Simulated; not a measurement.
Set up this calculation, as the native input.

```
Task                : single point
Functional          : PBEsol
Potentials or basis : built-in PAW
Cutoff              : 420 eV (not typed: the program's choice for these potentials)
k mesh              : 7 × 7 × 7
Occupations         : fermi-dirac, width 0.05 eV
Spin                : collinear spin, ferromagnetic start
Starting moments    : [0.6, 4.0] μB
Fixed moment        : 4.6 μB
```

MnRh:

```xyz
2
Lattice="3.0440 0.0000 0.0000 0.0000 3.0440 0.0000 0.0000 0.0000 3.0440" Properties=species:S:1:pos:R:3 pbc="T T T"
Rh    1.5220    1.5220    1.5220
Mn    0.0000    0.0000    0.0000
```

These files were run (other wordings do the same):

input.yaml

```yaml
crystal:
  lattice:
    - [3.044, 0.0, 0.0]
    - [0.0, 3.044, 0.0]
    - [0.0, 0.0, 3.044]
  atoms:
    - { symbol: Rh, position: [0.5, 0.5, 0.5], spin: 0.6 }
    - { symbol: Mn, position: [0.0, 0.0, 0.0], spin: 4.0 }
hamiltonian:
  xc: pbesol
  pseudopotentials: { kind: paw }
magnetization:
  spin_polarized: true
  initial_magnetization: 4.6
  spin_locking: { lock_magnetization: hard }
kpoints:
  mp_grid: { grid: [7, 7, 7] }
scf:
  occupations: { method: fermi_dirac, width: 0.05 }
  lower_state_search: "off"
output:
  forces: true
  stress: true
  eigenvalues: true
```

Potentials or basis: built-in PAW.

Command:

```sh
$ dft run input.yaml --threads 2 --pin off --max-ram 5632MiB --backend cpu --events-out ev --progress --plain --runs-dir out
```

Results of the run:

The pressure is -6.1 GPa. The net moment is 4.60 μB per cell and the absolute moment is 4.60 μB per cell. The site moments are Rh +0.74; Mn +3.64 μB.

Caveat: the total moment is fixed, so each spin has its own Fermi level; the PAW data sets come from PBE, with cores solved anew for the run's functional, which leaves a small shift of forces and pressure; the thresholds are loose for stress.

It took 1.7 s on 2 threads of Arm Neoverse V2, with other jobs on the host, peak memory 0.28 GiB.
